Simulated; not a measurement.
# How the vibrations of HfN change with volume

Method: DFT PBE, scalar-relativistic, plane waves, PAW. Settings: 420 eV plane-wave cutoff, Γ-centred 16×16×16 mesh, Fermi-Dirac smearing of 0.15 eV. No spin polarisation. Phonons by linear response, acoustic sum rule imposed.

Equilibrium structure at this level:
```xyz
2
Lattice="0.0000 2.2744 2.2744 2.2744 0.0000 2.2744 2.2744 2.2744 0.0000" Properties=species:S:1:pos:R:3 pbc="T T T"
Hf    0.0000    0.0000    0.0000
N     2.2744    2.2744    2.2744
```

In a metal, frequencies depend on the k mesh and the smearing, soft modes most. Spin–orbit coupling is left out, which can shift energies with elements as heavy as these.

Cells at 0.98 and 1.02 times the equilibrium volume were relaxed in shape and atoms as far as symmetry leaves them free; γ = −d ln ν / d ln V, modes matched by rank.

(1) Give the optical frequencies at Γ (cm⁻¹) at the three volumes and the mode Grüneisen parameters.

(2) What pressures hold the two strained cells, and what bulk modulus follows?

Answers

(1)
```json
{"0.98 V": "497", "V": "477", "1.02 V": "458", "γ": "2.01", "degeneracy": "3"}
```

(2) 5.53 GPa at 0.98 V and -4.98 GPa at 1.02 V, so B = −dP/d ln V ≈ 263 GPa.

Cost: 6 of the runs behind this took 2.1 to 46 s of wall time each (median 28 s), on one thread of Intel Xeon Platinum 8488C (Sapphire Rapids) or Intel Xeon at 2.5 GHz (Skylake/Cascade Lake). The hosts were shared with other jobs. The program was a development build.
